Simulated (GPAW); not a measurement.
Crystal: Mg.

```
CELL_PARAMETERS angstrom
3.20930 0.00000 0.00000
-1.60465 2.77934 0.00000
0.00000 0.00000 5.21030
ATOMIC_POSITIONS crystal
Mg 0.66667 0.33333 0.75000
Mg 0.33333 0.66667 0.25000
```

- Program: GPAW 26.7.0
- Task: relaxation of cell and atoms
- Functional: PBE
- Dispersion: D3(BJ)
- Potentials or basis: GPAW PAW data sets (gpaw-data 1.2.1)
- Cutoff: 800 eV
- Basis: pw
- k mesh: 7 × 7 × 4
- Occupations: fermi-dirac, width 0.05 eV
- Spin: no spin polarisation

At the start: pressure -2.2 GPa; volume 23.24 Å³/atom.

**Question.** Where does the relaxation end?

**Answer.** Over 8 steps the energy falls by 16.2 meV/atom and the volume is 21.90 Å³/atom (-5.7 %); space group P6_3/mmc (No. 194, to 0.05 Å).

The path:
```csv
step,energy change (eV),largest force (eV/Å),pressure (GPa),volume (Å³)
1,0.0000,0.0000,-2.24,46.47
2,-0.0059,0.0000,-2.03,46.15
3,-0.0296,0.0001,0.52,43.09
4,-0.0301,0.0000,0.21,43.40
5,-0.0303,0.0000,0.14,43.49
6,-0.0313,0.0001,-0.13,43.80
7,-0.0324,0.0001,-0.24,43.98
8,-0.0325,0.0000,-0.10,43.81
```

Final structure:
```
Mg
1.0
     3.09704    0.00000    0.00000
    -1.54852    2.68211    0.00000
     0.00000    0.00000    5.27355
Mg
2
Direct
  0.66667 0.33333 0.75000
  0.33333 0.66667 0.25000
```

Caveat: the real-space grid changes only in steps as the cell moves; pairwise dispersion overbinds metals, which lowers pressure and volume.

Timing: a run of the PBE+D3(BJ) cell relaxation behind this (2 atoms in its input) needed 61 s (wall time) on one thread of Intel Xeon 6975P-C (Granite Rapids). The host was shared, so the time is rough.
